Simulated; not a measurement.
Bulk crystal (NbP₂) after relaxation:

```
Nb P
1.0
     4.40904   -1.62019    0.00910
     4.40904    1.62019    0.00910
    -3.63971    0.00000    6.55182
Nb P
2 4
Direct
  0.84074 0.84074 0.79995
  0.15926 0.15926 0.20005
  0.59721 0.59721 0.89865
  0.40279 0.40279 0.10135
  0.13438 0.13438 0.52592
  0.86562 0.86562 0.47408
```

Miller indices refer to the conventional cell of C2/m (No. 12), a = 8.818 Å, b = 3.240 Å, c = 7.495 Å, α = 90.00°, β = 118.94°, γ = 90.00°.

Consider the (001) slab of 12 planes, 12.8 Å thick with 15 Å of vacuum as cut; outer planes P (top) and P (bottom), atoms at the bulk's places.

Computed with an electronic-structure code, DFT PBEsol, scalar-relativistic, plane waves, PAW. Plane waves to 420 eV, a k mesh through Γ of 11×8×1 on the computed 12-atom cell and Gaussian smearing (0.10 eV); no spin polarisation. A dipole correction removes the field between periodic images along c.

Question: Give the surface energy (mean of both faces).

Answer: 2.63 J/m².

Question: Predict the work function.

Answer: 5.99 eV.

Wall-clock times, where recorded: PBEsol cell relaxation (6 atoms), 90 s; PBEsol single point (2 runs, 6 to 12 atoms), 21 s to 4.7 min each. They ran on one thread of various AMD EPYC and Intel Xeon processors. This isn't a like-for-like benchmark. The hosts were shared, so the times are rough. The program was a development build.
